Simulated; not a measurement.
# AlGaAs₂: zone-centre modes

Method: DFT r2SCAN, scalar-relativistic, plane waves, PAW. Settings: plane waves to 500 eV, k-mesh 12×12×12 (Γ-centred), Gaussian smearing 0.05 eV. No spin polarisation.

The undisturbed cell (as given, not relaxed at this level, and it needn't be the usual structure):

```xyz
4
Lattice="2.0057 1.1580 6.5459 -2.0057 1.1580 6.5459 0.0000 -2.3159 6.5459" Properties=species:S:1:pos:R:3 pbc="T T T"
Al    0.0000    0.0000   19.6329
Ga    0.0000    0.0000    9.8213
As    0.0000    0.0000    2.4516
As    0.0000    0.0000   12.2788
```

Harmonic modes by finite displacements of 0.02 Å, without the LO–TO term.

Task: At this geometry, is the structure stable against these modes?

Result: Yes: no mode is imaginary beyond 10 cm⁻¹, and only the three translations lie near zero.

Task: List the wavenumbers in cm⁻¹.

Result: 0, 0, 0, 71, 71, 215, 246, 256, 256, 359, 359, 365.

Cost: 1 run of about 13 core-minutes, on Intel Xeon 6975P-C (Granite Rapids) (shared hosts).